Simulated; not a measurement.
ZnPbO3, 10 atoms in the cell. It takes space group R3c (No. 161, trigonal). The conventional cell has a = 5.517 Å, b = 5.517 Å, c = 14.621 Å, α = 90.00°, β = 90.00°, γ = 120.00°. Pb (site symmetry 3) is surrounded by 6 O at 2.18 to 2.28 Å. Around Zn (site symmetry 3) lie 6 O at 2.05 to 2.32 Å. O (site symmetry 1) is surrounded by 2 Zn at 2.05 to 2.32 Å and 2 Pb at 2.18 to 2.28 Å. The cell comes from a database or a generator and needn't be the stable form of this composition.

| Quantity | Value |
| --- | --- |
| Program | unnamed code |
| Task | single point |
| Functional | PBEsol |
| Potentials or basis | all-electron LAPW, scalar-relativistic |
| Cutoff | 396 eV (chosen from the basis error) |
| Basis error allowed | 0.001 eV/atom |
| k mesh | 6 × 6 × 6 |
| Occupations | fermi-dirac, width 0.05 eV |
| Spin | no spin polarisation |

Potentials or basis: all-electron LAPW, scalar-relativistic.

Launch:

```bash
$ dft run input.yaml --threads 8 --pin off --max-ram 24576MiB --backend cpu --events-out ev --progress --plain --runs-dir out
```

Hardware: 8 threads of Intel(R) Xeon(R) Platinum 8175M CPU @ 2.50GHz (Skylake/Cascade Lake) (shared host).

Estimate the wall time of this run.

It took 66 s on 8 threads of Intel(R) Xeon(R) Platinum 8175M CPU @ 2.50GHz (Skylake/Cascade Lake) (shared host), peak memory 2.2 GiB. Counts: scf iterations 12, plane waves 2295, k points 32, bands 108.
